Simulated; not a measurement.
A series in volume per atom on PIr2

Results calculated with an electronic-structure code, not measured. Plane-wave density functional theory, PAW datasets, Gaussian smearing 0.05 eV: one cell in which all forces lie under 0.002 eV/angstrom; stress (xx yy zz yz xz xy) and pressure positive in compression; site moments are of spin alone; formation energy from the elements run alike, uncorrected.

Cell of the first row (space group Fm-3m, No. 225):
```
PIr2
1.0
      0.0000     2.7767     2.7767
      2.7767     0.0000     2.7767
      2.7767     2.7767     0.0000
P Ir
1 2
Direct
  0.00000 0.00000 0.00000
  0.25000 0.25000 0.25000
  0.75000 0.75000 0.75000
```

Settings of every row: paw set soft_2; functional PBE; spin treatment none; moment partition spheres; spin axis none; wave cutoff 420 eV; k mesh 6x6x6; SCF start atoms; lower state search light; symmetry use detected.

Atom first moment, atom hubbard u: 0 on all atoms.

Limits: coarse k-point mesh; no spin-orbit coupling, which can matter with elements this heavy.

```csv
row,volume per atom (Å³),pressure (GPa)
1,14.272,5.321
2,14.494,?
3,14.537,0.001
4,14.538,-0.019
5,14.574,-0.692
6,14.779,-4.363
```

Question: what pressure should row 2 give?

Worked fit of pressure. Take u = (V_r/V)^(2/3) − 1 with V_r = 14.538 Å³ an atom, which is twice the finite (Eulerian) strain; such expansions in the strain, on which the Birch-Murnaghan equation of state is built, carry the rest volume and the bulk modulus. The shown rows have u = 0.01239, 5e-05, 0, -0.00165, -0.0109. Least squares give pressure = −0.0173 + 413.715 × u + 1382.1 × u² GPa; a straight line predicts inner rows, each left out in turn, worse (root mean square 0.092 against 0.0044 GPa). The rows lie off it by 0.000, -0.002, -0.002, 0.004, 0.000. The pressure vanishes at u = 0.0000, or V = 14.54 Å³ an atom, and there the bulk modulus at fixed shape and fractions is B = −V dP/dV = (2/3)(1 + u) dP/du = 276 GPa. The withheld row has u = 0.00202, so the fit gives −0.0173 + 413.715 × (0.00202) + 1382.1 × (0.00202)² = 0.824 GPa.

The calculation gave 0.828 GPa. The fit lies 0.004 GPa (0.041 % of the column's range) below it; its largest miss of a shown row is 0.004 GPa.

Timing: 6 timed runs behind this (PBE single point; inputs of 3 atoms) took 0.31 to 0.45 s of wall time each (median 0.39 s), on 4 threads of Arm Neoverse V1 or Intel Xeon 6975P-C (Granite Rapids). Launch command: `dft run input.yaml --threads 4 --pin off --max-ram 7168MiB --backend cpu --events-out ev --progress --plain --runs-dir out`. The hosts were shared, and the program was a development build.
